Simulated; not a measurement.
# InAs (P6_3mc): further runs

The runs below take InAs through relaxation of cell and atoms, with LDA, RPBE+D3(BJ), RPBE+D4, BLYP+D3(BJ).

Everything below comes from runs of the program. Logs are shortened: lines on timing, memory, paths and dates and some standing lists are left out, and cuts for length are marked.

## 1. The crystal as given

It takes space group P6_3mc (No. 186, hexagonal). Conventional cell: a = 4.311 Å, b = 4.311 Å, c = 7.089 Å, α = 90.00°, β = 90.00°, γ = 120.00°. Around In (site symmetry 3m) lie 4 As at 2.64 to 2.65 Å. As (site symmetry 3m) is surrounded by 4 In at 2.64 to 2.65 Å.

Measurements of this composition are mostly on another form, of space group No. 216.

## 2. Relaxation of cell and atoms, LDA

The input, input.yaml:

```yaml
crystal:
  lattice:
    - [4.3113997005, 0.0, 0.0]
    - [-2.1556998503, 3.7337816665, 0.0]
    - [0.0, 0.0, 7.08878558]
  atoms:
    - { symbol: In, position: [0.3333333333, 0.6666666667, 0.00058814] }
    - { symbol: In, position: [0.6666666667, 0.3333333333, 0.50058814] }
    - { symbol: As, position: [0.3333333333, 0.6666666667, 0.37491186] }
    - { symbol: As, position: [0.6666666667, 0.3333333333, 0.87491186] }
hamiltonian:
  xc: lda
  pseudopotentials: { kind: paw }
kpoints:
  mp_grid: { grid: [7, 7, 4] }
scf:
  occupations: { method: fermi_dirac, width: 0.05 }
output:
  forces: true
  stress: true
relax:
  f_tol: 0.01
  max_steps: 40
  cell: { stress_tol: 0.05 }
```

Potentials or basis: built-in PAW.

Launch:

```bash
$ dft run input.yaml --threads 2 --pin off --max-ram 5632MiB --backend cpu --events-out ev --progress --plain --runs-dir out
```

Output:

```text
Warning: RAYON_NUM_THREADS=2 ignored (pool sized by the plan → 2); use --threads N
Engine: dft, x86_64-unknown-linux-gnu
Pseudopotentials: kind: paw
Pseudopotential: In, paw, valence charge 13, recommended cutoff 420 eV (normal), In.paw
Pseudopotential: As, paw, valence charge 15, recommended cutoff 420 eV (normal), As.paw
Functional definition: SPW92
  exchange = slater_x
  correlation = pw_c
Crystal: 4 atoms, lattice volume = 114.114 Å³
Basis set: ecut = 420 eV, 2237 PW (Γ)
Bands: 34, of which v1, the nominal top of the filled ones, is band 28 counted from 1 (27 counted from 0)
Symmetry: 12 space group operations
Space group: P63mc (ITA 186), of the structure as read, at distance tolerance 4.9e-5 Å
k-points: 24 of 196 (time reversal used)
Non-local potential: In, projectors of the file, l = 0: 2, l = 1: 2, l = 2: 2, l = 3: 2
Non-local potential: As, projectors of the file, l = 0: 2, l = 1: 2, l = 2: 3, l = 3: 1
PAW form: soft (Blöchl's): semilocal exchange-correlation on the pseudo side does not see the compensation charge
PAW frozen core: In, regenerated for the run's functional, and the local potential with it (the file was generated under x = pbe(κ = 0.804, μ = 0.2195149727645171), c = pbe(β = 0.06672455060314922))
PAW frozen core: As, regenerated for the run's functional, and the local potential with it (the file was generated under x = pbe(κ = 0.804, μ = 0.2195149727645171), c = pbe(β = 0.06672455060314922))
PAW one-centre angular grid: In, 590 points (default); XC on 64 Gauss nodes
PAW one-centre angular grid: As, 590 points (default); XC on 64 Gauss nodes
Initial density: superposition of atomic densities (neutral atoms: chi_scale 0, normalization atom), corrected by the library's trained network
Initial wavefunctions: pseudopotential atomic-orbital guess
Functional: x = slater, c = lda
SCF iter   1: F=—  HF=-20462.429699 eV  |F-HF|=—  |Δ(HF+E_count)|=         —  Δρ=6.93e-3  dr2=4.28e-2  ethr=1.77e-3  ⟨swp⟩=6.3  Hψ=3456  notcnv=0
preconditioner: auto → Resta (q_TF=auto, 2.423 Å⁻¹)  ε∞=3.3  [insulator: Δε(μ)=0.454 eV  Ē_g=13.713 eV  σ=0.050 eV  W_gap=0.60  n_scr=22 (ndim 8)  ℏωp=20.9 eV  f_vac=0.106  D(μ)=0.14/eV (n_scr^D=0)  ε∞_Penn≈3.3]
SCF iter   2: F=—  HF=-20462.416527 eV  |F-HF|=—  |Δ(HF+E_count)|=   1.32e-2  Δρ=2.98e-3  dr2=7.94e-3  ethr=7.64e-5  ⟨swp⟩=3.0  Hψ=1555  notcnv=0  defer=27
SCF iter   3: F=—  HF=-20462.414545 eV  |F-HF|=—  |Δ(HF+E_count)|=   1.98e-3  Δρ=6.62e-4  dr2=4.51e-4  ethr=1.42e-5  ⟨swp⟩=3.0  Hψ=1262  notcnv=0  defer=27
SCF iter   4: F=—  HF=-20462.414524 eV  |F-HF|=—  |Δ(HF+E_count)|=   2.09e-5  Δρ=1.91e-4  dr2=4.77e-5  ethr=8.06e-7  ⟨swp⟩=2.0  Hψ=1461  notcnv=0  defer=27
SCF iter   5: F=—  HF=-20462.414528 eV  |F-HF|=—  |Δ(HF+E_count)|=   3.46e-6  Δρ=5.88e-5  dr2=5.65e-6  ethr=8.52e-8  ⟨swp⟩=2.0  Hψ=1459  notcnv=0  defer=27
SCF iter   6: F=—  HF=-20462.414529 eV  |F-HF|=—  |Δ(HF+E_count)|=   1.55e-6  Δρ=1.55e-5  dr2=4.21e-7  ethr=1.01e-8  ⟨swp⟩=2.7  Hψ=1432  notcnv=0  defer=27
SCF iter   7: F=-20462.414529 eV  HF=-20462.414529 eV  |F-HF|=5.80e-9  |Δ(HF+E_count)|=   1.92e-7  Δρ=2.39e-6  dr2=9.06e-9  ethr=1.79e-10  ⟨swp⟩=4.2  Hψ=2655  notcnv=0
SCF 1 converged in 7 iterations: F = -20462.414529 eV  dr2 = 9.06e-9
[... 39 lines left out ...]
SCF iter   2: F=—  HF=-20462.449611 eV  |F-HF|=—  |Δ(HF+E_count)|=   1.36e-6  Δρ=2.20e-5  dr2=1.44e-7  ethr=6.94e-10  ⟨swp⟩=2.0  Hψ=1476  notcnv=0
SCF iter   3: F=—  HF=-20462.449611 eV  |F-HF|=—  |Δ(HF+E_count)|=   1.22e-8  Δρ=7.45e-6  dr2=1.91e-8  ethr=2.56e-10  ⟨swp⟩=2.4  Hψ=1232  notcnv=0
SCF iter   4: F=—  HF=-20462.449611 eV  |F-HF|=—  |Δ(HF+E_count)|=   6.98e-9  Δρ=9.86e-7  dr2=6.99e-10  ethr=3.42e-11  ⟨swp⟩=2.4  Hψ=1251  notcnv=0
SCF iter   5: F=—  HF=-20462.449611 eV  |F-HF|=—  |Δ(HF+E_count)|=  3.64e-10  Δρ=2.58e-7  dr2=7.70e-11  ethr=1.25e-12  ⟨swp⟩=2.0  Hψ=1489  notcnv=0
SCF iter   6: F=-20462.449611 eV  HF=-20462.449611 eV  |F-HF|=0.00e0  |Δ(HF+E_count)|=  4.73e-11  Δρ=4.37e-8  dr2=3.82e-12  ethr=1.00e-12  ⟨swp⟩=4.0  Hψ=2540  notcnv=0
SCF 5 converged in 6 iterations: F = -20462.449611 eV  dr2 = 3.82e-12
relax step   5: F+E_penalty+E_count = -20462.44961111 eV  Δ(F+E_penalty+E_count) = +7.348e-4 eV  max|allowed force component| = 4.439e-4 eV/Å  Δτ_max = 0.0000 Å  P = -0.006 GPa  Ω = 109.409 Å³  stress off target by 6.81e-3 GPa  SCF on the basis re-selected at this cell (its energy is not comparable with the rows above)  (6 SCF iters)
basis re-selected at this cell: Δ(F+E_penalty+E_count) = +7.348e-4 eV, ΔP = -0.002 GPa vs the last step (what re-selecting the basis moved, of the pressure what is left beyond the Pulay correction that the steps carried, after the strain that the cell walked since its last selection, with what the two solves' SCF thresholds leave and, on support functions, any second-order correction that the steps lacked; it is no measure of the basis error at this ecutwfc). This SCF's stress stands 6.81e-3 GPa from its target on what of the cell is left free (relax.cell.stress_tol is 5.00e-2 GPa) and its largest allowed force component is 4.44e-4 eV/Å (relax.f_tol is 1.00e-2 eV/Å): within both
SCF converged after 6 iterations
Free energy (F): -20462.449611 eV
Harris-Foulkes:  -20462.449611 eV  (|F-HF|=0.00e0)
Internal energy: -20462.448485 eV  (E = F + TS)
E sigma→0 (E₀):  -20462.449048 eV
Entropy (-TS):   -0.001126 eV (-0.282 meV/atom)
Fermi energy:    7.747045 eV
--- Per-component energies (eV) ---
  E_band       = -637.533300
  E_kinetic    = 697.104192
  E_local      = -6557.100816  (includes V_loc(G=0)·N_el)
  E_nonlocal   = -589.927997
  E_hartree    = 3164.648823
  E_xc         = -585.158315
  E_vxc        = -361.667926  (∫ρ·V_xc dr)
  E_paw        = -11539.695410  (= ΣΔE_a)
  E_vpaw       = -155.238383  (= ΣTr[D̂ρ^β])
  E_aug_tail   = 0.000070  (compensation charges beyond the density's cutoff)
  E_ewald      = -5057.038565
  E_core_change = 4.719533  (= ΣΔE_core)
  E_smearing   = -0.001126  (= −TS)
  E_closure    = 0.000000  (closes the sum)
  Σ components = -20462.449611   (vs F -20462.449611, Δ=0.00e0)
--- Forces (eV/Å), atoms counted from 1 ---
  atom   1  In     0.00000000     0.00000000     0.00044438
  atom   2  In    -0.00000000     0.00000000     0.00044438
  atom   3  As     0.00000000     0.00000000    -0.00044339
  atom   4  As    -0.00000000    -0.00000000    -0.00044339
  max |Σ_I F_I| component: 1.97e-6 eV/Å
--- Stress (GPa, compression-positive) ---
       -0.006806      -0.000000      -0.000000
       -0.000000      -0.006806      -0.000000
        0.000000       0.000000      -0.003515
  P = ⅓ Tr σ = -0.0057 GPa (-0.057 kbar)
--- Relaxed structure (4 steps of the walk, 4 accepted, 1 SCFs on fresh bases) ---
  F+E_penalty+E_count = -20462.44961111 eV   max|allowed force component| = 4.439e-4 eV/Å   (the final SCF, on the basis selected at the relaxed cell)
  cell:  # Å, volume = 109.4092 Å³
    - [4.251739295681572, 2.8468023019538784e-11, 8.405648055420638e-45]
    - [-2.12586964786544, 3.6821142403145646, 1.087204267865478e-33]
    - [0.0, 2.064115854907977e-33, 6.988598288943857]
  atoms:
    - { symbol: In, position: [0.33333333333333326, 0.6666666666666665, 0.0006465755571248416] }
    - { symbol: In, position: [0.6666666666666666, 0.33333333333333326, 0.5006465755571248] }
    - { symbol: As, position: [0.33333333333333326, 0.6666666666666665, 0.37485342444287517] }
    - { symbol: As, position: [0.6666666666666666, 0.33333333333333326, 0.8748534244428751] }
```

Wall time 27 s (2 threads of Intel Xeon at 2.50GHz (Skylake/Cascade Lake), shared host); peak memory 0.41 GiB.

Results:

| Quantity | Value |
| --- | --- |
| Free energy | -20462.4496 eV |
| Relaxed volume | 27.35 Å³/atom |
| Relaxed cell | a = 4.252 Å, b = 4.252 Å, c = 6.989 Å, α = 90.00°, β = 90.00°, γ = 120.00° |
| Space group after relaxing (to 0.05 Å) | P6_3mc (No. 186) |
| Energy gained by relaxing | 8.8 meV/atom |
| Ionic steps | 5 |
| Pressure after relaxing | 0.0 GPa |

Step by step:
| step | energy change (eV) | largest force (eV/Å) | volume (Å³) |
| --- | --- | --- | --- |
| 1 | 0.0000 | 0.0013 | 114.11 |
| 2 | -0.0265 | 0.0017 | 107.07 |
| 3 | -0.0357 | 0.0007 | 109.59 |
| 4 | -0.0358 | 0.0004 | 109.41 |
| 5 | -0.0351 | 0.0004 | 109.41 |

Final structure:
```
In As
1.0
     4.25174    0.00000    0.00000
    -2.12587    3.68211    0.00000
     0.00000    0.00000    6.98860
In As
2 2
Cartesian
  0.0000 2.4547 0.0045
  2.1259 1.2274 3.4988
  0.0000 2.4547 2.6197
  2.1259 1.2274 6.1140
```

Caveat: the plane-wave basis is chosen anew once the cell has moved, so the energies of steps on either side of that aren't comparable; the PAW data sets come from PBE, with cores solved anew for the run's functional, which leaves a small shift of forces and pressure.

## 3. Relaxation of cell and atoms, RPBE+D3(BJ)

input.yaml: that of step 2 with these lines changed.

```diff
@@ -11,4 +11,5 @@
 hamiltonian:
-  xc: lda
+  xc: rpbe
   pseudopotentials: { kind: paw }
+  dispersion: d3bj
 kpoints:
@@ -20,2 +21,6 @@
   stress: true
+  write_density: true
+  write_potential: true
+  elf: true
+  volumetric_format: npy
 relax:
```

Potentials or basis: built-in PAW.

Launch:

```bash
$ dft run input.yaml --threads 2 --pin off --max-ram 5632MiB --backend cpu --events-out ev --progress --plain --runs-dir out
```

Output:

```text
Warning: RAYON_NUM_THREADS=2 ignored (pool sized by the plan → 2); use --threads N
Engine: dft, x86_64-unknown-linux-gnu
Pseudopotentials: kind: paw
Pseudopotential: In, paw, valence charge 13, recommended cutoff 420 eV (normal), In.paw
Pseudopotential: As, paw, valence charge 15, recommended cutoff 420 eV (normal), As.paw
Functional definition: RPBE
  parameter kappa = 0.804
  parameter beta = 0.06672455060314922
  exchange = rpbe_x(kappa = kappa, mu = beta*pi^2/3)
  correlation = pbe_c(beta = beta)
Crystal: 4 atoms, lattice volume = 114.114 Å³
Basis set: ecut = 420 eV, 2237 PW (Γ), exchange–correlation on 60×60×96 points (8 copies of the dense FFT grid, shifted against one another)
Bands: 34, of which v1, the nominal top of the filled ones, is band 28 counted from 1 (27 counted from 0)
Symmetry: 12 space group operations
Space group: P63mc (ITA 186), of the structure as read, at distance tolerance 4.9e-5 Å
k-points: 24 of 196 (time reversal used)
Non-local potential: In, projectors of the file, l = 0: 2, l = 1: 2, l = 2: 2, l = 3: 2
Non-local potential: As, projectors of the file, l = 0: 2, l = 1: 2, l = 2: 3, l = 3: 1
PAW form: soft (Blöchl's): semilocal exchange-correlation on the pseudo side does not see the compensation charge
PAW frozen core: In, regenerated for the run's functional, and the local potential with it (the file was generated under x = pbe(κ = 0.804, μ = 0.2195149727645171), c = pbe(β = 0.06672455060314922))
PAW frozen core: As, regenerated for the run's functional, and the local potential with it (the file was generated under x = pbe(κ = 0.804, μ = 0.2195149727645171), c = pbe(β = 0.06672455060314922))
PAW one-centre angular grid: In, 590 points (default); XC on 64 Gauss nodes
PAW one-centre angular grid: As, 590 points (default); XC on 64 Gauss nodes
Initial density: superposition of atomic densities (neutral atoms: chi_scale 0, normalization atom), corrected by the library's trained network
Initial wavefunctions: pseudopotential atomic-orbital guess
Functional: x = rpbe, c = pbe(β = 0.06672455060314922)
SCF iter   1: F=—  HF=-20943.308430 eV  |F-HF|=—  |Δ(HF+E_count)|=         —  Δρ=3.10e-3  dr2=1.03e-2  ethr=1.77e-3  ⟨swp⟩=6.4  Hψ=3303  notcnv=0
preconditioner: auto → Resta (q_TF=auto, 2.423 Å⁻¹)  ε∞=3.2  [insulator: Δε(μ)=0.746 eV  Ē_g=13.989 eV  σ=0.050 eV  W_gap=0.62  n_scr=22 (ndim 8)  ℏωp=20.9 eV  f_vac=0.106  D(μ)=0.14/eV (n_scr^D=0)  ε∞_Penn≈3.2]
SCF iter   2: F=—  HF=-20943.303131 eV  |F-HF|=—  |Δ(HF+E_count)|=   5.30e-3  Δρ=8.32e-4  dr2=8.45e-4  ethr=1.83e-5  ⟨swp⟩=2.2  Hψ=1550  notcnv=0  defer=2
SCF iter   3: F=—  HF=-20943.303130 eV  |F-HF|=—  |Δ(HF+E_count)|=   1.58e-6  Δρ=3.75e-4  dr2=1.59e-4  ethr=1.51e-6  ⟨swp⟩=2.0  Hψ=932  notcnv=0  defer=2
SCF iter   4: F=—  HF=-20943.303205 eV  |F-HF|=—  |Δ(HF+E_count)|=   7.55e-5  Δρ=1.13e-4  dr2=1.72e-5  ethr=2.84e-7  ⟨swp⟩=2.0  Hψ=1447  notcnv=0  defer=2
SCF iter   5: F=—  HF=-20943.303212 eV  |F-HF|=—  |Δ(HF+E_count)|=   7.01e-6  Δρ=4.73e-5  dr2=4.70e-6  ethr=3.07e-8  ⟨swp⟩=2.0  Hψ=1459  notcnv=0  defer=2
SCF iter   6: F=—  HF=-20943.303220 eV  |F-HF|=—  |Δ(HF+E_count)|=   7.75e-6  Δρ=1.45e-5  dr2=3.34e-7  ethr=8.39e-9  ⟨swp⟩=2.0  Hψ=979  notcnv=0  defer=2
SCF iter   7: F=-20943.303221 eV  HF=-20943.303221 eV  |F-HF|=5.63e-9  |Δ(HF+E_count)|=   1.26e-6  Δρ=4.00e-6  dr2=1.50e-8  ethr=1.79e-10  ⟨swp⟩=9.0  Hψ=5543  notcnv=0
SCF 1 converged in 7 iterations: F = -20943.303221 eV  dr2 = 1.50e-8
relax step   1: F+E_penalty+E_count = -20943.30322115 eV  Δ(F+E_penalty+E_count) = +0.000e0 eV  max|allowed force component| = 7.361e-3 eV/Å  Δτ_max = 0.0000 Å  P = -5.683 GPa  Ω = 114.114 Å³  (7 SCF iters, dr2 threshold 1.00e-7 eV, accepted)
Crystal: 4 atoms, lattice volume = 99.305 Å³
Basis set: ecut = 420 eV, 1943 PW (Γ), exchange–correlation on 60×60×96 points (8 copies of the dense FFT grid, shifted against one another)
[... 46 lines left out ...]
SCF iter   6: F=—  HF=-20943.526536 eV  |F-HF|=—  |Δ(HF+E_count)|=   2.34e-9  Δρ=2.04e-7  dr2=8.85e-11  ethr=1.57e-12  ⟨swp⟩=2.0  Hψ=1009  notcnv=0
SCF iter   7: F=-20943.526536 eV  HF=-20943.526536 eV  |F-HF|=1.46e-11  |Δ(HF+E_count)|=  3.64e-10  Δρ=5.81e-8  dr2=3.90e-12  ethr=1.00e-12  ⟨swp⟩=6.0  Hψ=3526  notcnv=0
SCF 5 converged in 7 iterations: F = -20943.526536 eV  dr2 = 3.90e-12
relax step   5: F+E_penalty+E_count = -20943.52653551 eV  Δ(F+E_penalty+E_count) = +2.660e-3 eV  max|allowed force component| = 1.753e-3 eV/Å  Δτ_max = 0.0000 Å  P = -0.023 GPa  Ω = 102.747 Å³  stress off target by 3.02e-2 GPa  SCF on the basis re-selected at this cell (its energy is not comparable with the rows above)  (7 SCF iters)
basis re-selected at this cell: Δ(F+E_penalty+E_count) = +2.660e-3 eV, ΔP = -0.006 GPa vs the last step (what re-selecting the basis moved, of the pressure what is left beyond the Pulay correction that the steps carried, after the strain that the cell walked since its last selection, with what the two solves' SCF thresholds leave and, on support functions, any second-order correction that the steps lacked; it is no measure of the basis error at this ecutwfc). This SCF's stress stands 3.02e-2 GPa from its target on what of the cell is left free (relax.cell.stress_tol is 5.00e-2 GPa) and its largest allowed force component is 1.75e-3 eV/Å (relax.f_tol is 1.00e-2 eV/Å): within both
SCF converged after 7 iterations
Free energy (F): -20943.526536 eV
Harris-Foulkes:  -20943.526536 eV  (|F-HF|=1.46e-11)
Internal energy: -20943.526374 eV  (E = F + TS)
E sigma→0 (E₀):  -20943.526455 eV
Entropy (-TS):   -0.000162 eV (-0.040 meV/atom)
Fermi energy:    9.238735 eV
--- Per-component energies (eV) ---
  E_band       = -567.763708
  E_kinetic    = 698.711702
  E_local      = -6364.765005  (includes V_loc(G=0)·N_el)
  E_nonlocal   = -609.613714
  E_hartree    = 3104.336187
  E_xc         = -592.311876
  E_vxc        = -359.244645  (∫ρ·V_xc dr)
  E_paw        = -12009.343484  (= ΣΔE_a)
  E_vpaw       = -141.524458  (= ΣTr[D̂ρ^β])
  E_aug_tail   = 0.000066  (compensation charges beyond the density's cutoff)
  E_ewald      = -5163.637424
  E_disp       = -6.569228  (pairwise vdW)
  E_core_change = -0.333598  (= ΣΔE_core)
  E_smearing   = -0.000162  (= −TS)
  E_closure    = 0.000000  (closes the sum)
  Σ components = -20943.526536   (vs F -20943.526536, Δ=0.00e0)
--- Forces (eV/Å), atoms counted from 1 ---
  atom   1  In     0.00000000    -0.00000000    -0.00175321
  atom   2  In    -0.00000000    -0.00000000    -0.00175321
  atom   3  As     0.00000000    -0.00000000     0.00175322
  atom   4  As    -0.00000000     0.00000000     0.00175322
  max |Σ_I F_I| component: 1.03e-8 eV/Å
--- Stress (GPa, compression-positive) ---
       -0.030190      -0.000000      -0.000000
       -0.000000      -0.030190       0.000000
       -0.000000       0.000000      -0.009084
  P = ⅓ Tr σ = -0.0232 GPa (-0.232 kbar)
--- Band table (eV; the first three rows and the last of 24) ---
  k-point 0: bands = ["-26.0357", "-26.0355", "-26.0334", "-26.0334", "-26.0334", "-26.0334", "-26.0238", "-26.0238", "-26.0233", "-26.0233", "-5.7688", "-5.6018", "-5.5961", "-5.5961", "-5.5698", "-5.5698", "-5.4592", "-5.4592", "-5.4293", "-5.4293", "-3.3499", "-1.6227", "2.8826", "7.8470", "7.8470", "8.9321", "9.0256", "9.0256", "9.4100", "9.9365", "12.8352", "12.8352", "13.2270", "14.5087"]
  k-point 1: bands = ["-26.0356", "-26.0355", "-26.0334", "-26.0334", "-26.0334", "-26.0334", "-26.0238", "-26.0238", "-26.0234", "-26.0234", "-5.7465", "-5.6290", "-5.5931", "-5.5931", "-5.5745", "-5.5745", "-5.4540", "-5.4540", "-5.4329", "-5.4329", "-3.1661", "-1.9921", "3.5788", "7.1561", "7.9898", "7.9898", "8.8132", "8.8132", "10.1077", "10.6603", "13.0186", "13.0186", "13.1426", "14.1491"]
  k-point 2: bands = ["-26.0356", "-26.0356", "-26.0334", "-26.0334", "-26.0334", "-26.0334", "-26.0236", "-26.0236", "-26.0236", "-26.0236", "-5.6901", "-5.6901", "-5.5846", "-5.5846", "-5.5846", "-5.5846", "-5.4427", "-5.4427", "-5.4427", "-5.4427", "-2.6582", "-2.6582", "5.1903", "5.1903", "8.3686", "8.3686", "8.3686", "8.3686", "10.5620", "10.5620", "13.5099", "13.5099", "13.5099", "13.5099"]
  k-point 23: bands = ["-26.0353", "-26.0353", "-26.0335", "-26.0335", "-26.0333", "-26.0333", "-26.0235", "-26.0235", "-26.0233", "-26.0233", "-5.7924", "-5.7924", "-5.5388", "-5.5388", "-5.5339", "-5.5339", "-5.4558", "-5.4558", "-5.4423", "-5.4423", "-1.2170", "-1.2170", "3.0218", "3.0218", "5.6484", "5.6484", "7.3543", "7.3543", "11.4227", "11.4227", "13.7921", "13.7921", "14.5571", "14.5571"]
--- Relaxed structure (4 steps of the walk, 4 accepted, 1 SCFs on fresh bases) ---
  F+E_penalty+E_count = -20943.52653551 eV   max|allowed force component| = 1.753e-3 eV/Å   (the final SCF, on the basis selected at the relaxed cell)
  cell:  # Å, volume = 102.7474 Å³
    - [4.171616318103337, 2.7931553038748422e-11, -7.64149823220058e-46]
    - [-2.085808159075858, 3.612725706305229, -9.883675162413437e-35]
    - [0.0, -1.876468959007252e-34, 6.817598049136955]
  atoms:
    - { symbol: In, position: [0.33333333333333326, 0.6666666666666665, 4.815240558116026e-5] }
    - { symbol: In, position: [0.6666666666666666, 0.33333333333333326, 0.5000481524055811] }
    - { symbol: As, position: [0.33333333333333326, 0.6666666666666665, 0.37545184759441885] }
    - { symbol: As, position: [0.6666666666666666, 0.33333333333333326, 0.8754518475944189] }
```

Run time: 36 s. Hardware: 2 threads of Intel Xeon at 2.50GHz (Skylake/Cascade Lake), shared host; peak memory 0.44 GiB.

Results:

```
Free energy                            : -20943.5265 eV
Relaxed volume                         : 25.69 Å³/atom
Relaxed cell                           : a = 4.172 Å, b = 4.172 Å, c = 6.818 Å, α = 90.00°, β = 90.00°, γ = 120.00°
Space group after relaxing (to 0.05 Å) : P6_3mc (No. 186)
Energy gained by relaxing              : 55.8 meV/atom
Ionic steps                            : 5
Pressure after relaxing                : 0.0 GPa
Band gap on the k mesh                 : 0.38 eV, direct
```

Step by step:
```csv
step,energy change (eV),largest force (eV/Å),volume (Å³)
1,0.0000,0.0074,114.11
2,-0.2008,0.0277,99.30
3,-0.2248,0.0069,103.43
4,-0.2260,0.0018,102.75
5,-0.2233,0.0018,102.75
```

Final structure:
```
In As
1.0
     4.17162    0.00000    0.00000
    -2.08581    3.61273    0.00000
     0.00000    0.00000    6.81760
In As
2 2
Direct
  0.33333 0.66667 0.00005
  0.66667 0.33333 0.50005
  0.33333 0.66667 0.37545
  0.66667 0.33333 0.87545
```

Caveat: odd divisions of the mesh miss points on the zone boundary, where band edges often lie, so the gap on the mesh can be too wide; the plane-wave basis is chosen anew once the cell has moved, so the energies of steps on either side of that aren't comparable; spin-orbit coupling is left out, which moves the levels of the heavy elements; the PAW data sets come from PBE, with cores solved anew for the run's functional, which leaves a small shift of forces and pressure.

[end of part 1 of 2]
